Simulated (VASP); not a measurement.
Set up this calculation in VASP 6.6.1, as the native input.

* Task: band structure
* Functional: r2SCAN-EpsX
* Potentials or basis: VASP PAW PBE potentials, release 64 (Se, Be)
* Cutoff: 520 eV
* k mesh: 6 × 6 × 6
* Occupations: gaussian, width 0.02 eV
* Spin: no spin polarisation
* Ladder: gaps
* Grid for exact exchange (PRECFOCK): Fast
* Exchange at q = 0: truncated
* Share of exact exchange: 0.1638
* Further INCAR settings: ALGO = Normal; EDIFF = 1e-07

Crystal: BeSe.

```
CELL_PARAMETERS angstrom
0.00000 2.53500 2.53500
2.53500 0.00000 2.53500
2.53500 2.53500 0.00000
ATOMIC_POSITIONS crystal
Se 0.75000 0.75000 0.75000
Be 0.00000 0.00000 0.00000
```

The input as run:

POSCAR

```
BeSe
1.0
    0.0000000000      2.5350000000      2.5350000000
    2.5350000000      0.0000000000      2.5350000000
    2.5350000000      2.5350000000      0.0000000000
Se Be
1 1
Direct
    0.7500000000      0.7500000000      0.7500000000
    0.0000000000      0.0000000000      0.0000000000
```

INCAR.step1

```
SYSTEM = BeSe
ALGO = Normal
EDIFF = 1E-8
ENCUT = 520
GGA = PE
ISIF = 2
ISMEAR = 0
KPAR = 4
LASPH = .True.
LCHARG = .False.
LEPSILON = .True.
LREAL = .False.
LWAVE = .False.
NELM = 100
PREC = Accurate
SIGMA = 0.02
```

KPOINTS.step1

```
Automatic mesh
0
G
  10 10 10
  0 0 0
```

INCAR.step2

```
SYSTEM = BeSe
ALGO = Normal
EDIFF = 1E-5
ENCUT = 520
GGA = PE
ISIF = 2
ISMEAR = 0
KPAR = 4
LASPH = .True.
LCHARG = .False.
LREAL = .False.
LWAVE = .True.
NELM = 100
PREC = Accurate
SIGMA = 0.02
```

KPOINTS.step2

```
k-points
0
Gamma
  6 6 6
  0 0 0
```

INCAR.step3

```
SYSTEM = BeSe
AEXX = 0.1638
ALGO = Normal
EDIFF = 1E-7
ENCUT = 520
HFRCUT = -1
ISIF = 2
ISMEAR = 0
ISTART = 1
KPAR = 4
LASPH = .True.
LCHARG = .False.
LHFCALC = .True.
LMIXTAU = .True.
LREAL = .False.
LWAVE = .False.
METAGGA = R2SCAN
NELM = 100
PREC = Accurate
PRECFOCK = Fast
SIGMA = 0.02
```

KPOINTS.step3

```
k-points
0
Gamma
  6 6 6
  0 0 0
```

KPOINTS_OPT

```
path GXWKGLUWLK,UX
10
line-mode
reciprocal
 0.0000000000  0.0000000000  0.0000000000  G
 0.5000000000  0.0000000000  0.5000000000  X

 0.5000000000  0.0000000000  0.5000000000  X
 0.5000000000  0.2500000000  0.7500000000  W

 0.5000000000  0.2500000000  0.7500000000  W
 0.3750000000  0.3750000000  0.7500000000  K

 0.3750000000  0.3750000000  0.7500000000  K
 0.0000000000  0.0000000000  0.0000000000  G

 0.0000000000  0.0000000000  0.0000000000  G
 0.5000000000  0.5000000000  0.5000000000  L

 0.5000000000  0.5000000000  0.5000000000  L
 0.6250000000  0.2500000000  0.6250000000  U

 0.6250000000  0.2500000000  0.6250000000  U
 0.5000000000  0.2500000000  0.7500000000  W

 0.5000000000  0.2500000000  0.7500000000  W
 0.5000000000  0.5000000000  0.5000000000  L

 0.5000000000  0.5000000000  0.5000000000  L
 0.3750000000  0.3750000000  0.7500000000  K

 0.6250000000  0.2500000000  0.6250000000  U
 0.5000000000  0.0000000000  0.5000000000  X
```

Potentials or basis: VASP PAW PBE potentials, release 64 (Se, Be).

Run with:

```sh
$ cat potpaw_PBE.64/Se/POTCAR potpaw_PBE.64/Be/POTCAR > POTCAR
$ cp INCAR.step1 INCAR
$ cp KPOINTS.step1 KPOINTS
$ mpirun -np 4 vasp_std > vasp.out
$ cp INCAR.step2 INCAR
$ cp KPOINTS.step2 KPOINTS
$ mpirun -np 4 vasp_std > vasp.out
$ cp INCAR.step3 INCAR
$ cp KPOINTS.step3 KPOINTS
$ mpirun -np 4 vasp_std > vasp.out
```

It gave:

```
Pressure                : 4.4 GPa
Band gap on the k mesh  : 3.88 eV, indirect (least direct gap 6.43 eV)
Band gap along the path : 3.88 eV, indirect (least direct gap 6.43 eV)
```

Caveat: the PAW data sets were made with another functional, which shifts forces and pressure a little.

Run time: 2.3 min on 4 MPI ranks on Intel(R) Xeon(R) 6975P-C (Granite Rapids), on a shared host, peak memory 0.26 GiB a rank.
